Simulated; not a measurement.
The system is MnAu2.

```
Au Mn
1.0
    -1.68150    1.68150    4.29600
     1.68150   -1.68150    4.29600
     1.68150    1.68150   -4.29600
Au Mn
2 1
Direct
  0.65000 0.65000 0.00000
  0.35000 0.35000 0.00000
  0.00000 0.00000 0.00000
```

Alike in all runs: program unnamed; functional PBEsol; potentials or basis built-in PAW; cutoff 420 eV (not typed: the program's choice for these potentials); k mesh 9 × 9 × 9; occupations fermi-dirac, width 0.05 eV.

Task: Only the start or the spin constraint differs. Which run ends lowest in energy?
A. collinear spin, ferromagnetic start of up to 5 μB; fixed moment 5
B. collinear spin, ferromagnetic start of up to 3 μB; fixed moment 3
C. collinear spin, ferromagnetic start of up to 1 μB; fixed moment 1
D. collinear spin, ferromagnetic start of up to 4 μB; fixed moment 4
E. collinear spin, ferromagnetic start of up to 2 μB; fixed moment 2
F. collinear spin, ferromagnetic start of up to 6 μB; fixed moment 6

Result: D.

```csv
start,free energy over the lowest (meV/atom),net moment (μB),site or absolute moments (μB),gap
"collinear spin, ferromagnetic start of up to 1 μB; fixed moment 1",518.7,1.00,Au -0.05; Mn +1.17,-
"collinear spin, ferromagnetic start of up to 6 μB; fixed moment 6",583.9,6.00,Au +0.36; Mn +4.43,-
"collinear spin, ferromagnetic start of up to 4 μB; fixed moment 4",0.0,4.00,Au +0.08; Mn +3.79,-
"collinear spin, ferromagnetic start of up to 2 μB; fixed moment 2",370.7,2.00,Au -0.04; Mn +2.22,-
"collinear spin, ferromagnetic start of up to 8 μB; fixed moment 8",2407.0,8.00,Au +0.86; Mn +4.73,-
"collinear spin, ferromagnetic start of up to 3 μB; fixed moment 3",139.0,3.00,Au -0.01; Mn +3.17,-
"collinear spin, program default start; fixed moment 0",597.1,0.00,-,-
"collinear spin, ferromagnetic start of up to 5 μB; fixed moment 5",147.8,5.00,Au +0.21; Mn +4.15,-
```

All polarised runs hold their moment fixed, so the table maps the energy against it. A still lower state may exist.

Caveats: the cell is far from rest, so the order of the states can change on relaxing; the total moment is fixed, so each spin has its own Fermi level; forces of over 1 eV/Å show positions far from the minimum, so gaps and moduli don't describe the material at rest.

Cost: 8 timed runs behind this (PBEsol single point; inputs of 3 atoms) needed 4.8 to 19 s of wall time each (median 9.9 s), on 2 threads of Arm Neoverse V1. Launch command: `dft run input.yaml --threads 2 --pin off --max-ram 5632MiB --backend cpu --events-out ev --progress --plain --runs-dir out`. The hosts were shared with other jobs. The program was a development build.
